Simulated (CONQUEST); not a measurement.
BP:

```
P B
1.0
     3.20885    0.00000    0.00000
     0.00000    3.20885    0.00000
     0.00000    0.00000    4.53800
P B
2 2
Direct
  0.49849 0.99955 0.75510
  0.99849 0.49955 0.25510
  0.49720 0.49063 0.49967
  0.99720 0.99063 0.99967
```

The cell isn't the ideal one: atoms moved at random, drawn with an rms of 0.05 Å.

Base run:

- Program: CONQUEST 1.3
- Functional: PBE
- Potentials or basis: PseudoDojo NC PBE, SZP, grid cutoff 120 Ha
- k mesh: 8 × 8 × 6
- Occupations: fermi-dirac, width 0.05 eV
- Spin: no spin polarisation

Its results: band gap on the k mesh 1.10 eV; pressure 10.7 GPa; largest force 0.799 eV/Å.

After a change of settings the same cell gave: band gap on the k mesh 0.90 eV; pressure 3.8 GPa; largest force 0.693 eV/Å. Which change was it?
A. potentials or basis from PseudoDojo NC PBE, SZP, grid cutoff 120 Ha to PseudoDojo NC PBE, DZP, multi-site functions of range 12 bohr, grid cutoff 120 Ha
B. potentials or basis from PseudoDojo NC PBE, SZP, grid cutoff 120 Ha to PseudoDojo NC PBE, DZ, grid cutoff 120 Ha
C. potentials or basis from PseudoDojo NC PBE, SZP, grid cutoff 120 Ha to PseudoDojo NC PBE, SZ, grid cutoff 120 Ha
D. potentials or basis from PseudoDojo NC PBE, SZP, grid cutoff 120 Ha to PseudoDojo NC PBE, DZP, multi-site functions of range 3 bohr, grid cutoff 120 Ha

A.

Caveats: the basis of atomic orbitals isn't converged, which shifts pressures, moduli and gaps; the atomic basis is small (some runs); the box holds several primitive cells, so bands are folded and the points are those of the box's own zone (some runs); multi-site functions contract the basis, which raises the energy a little and makes forces and stress less exact (some runs).

Time and hardware: 10 timed runs behind this (PBE single point) needed 12 s to 2.1 min of wall time each (median 39 s), on one thread of various AMD EPYC and Intel Xeon processors. Launch command: `Conquest`. The hosts were shared, so the times are rough.
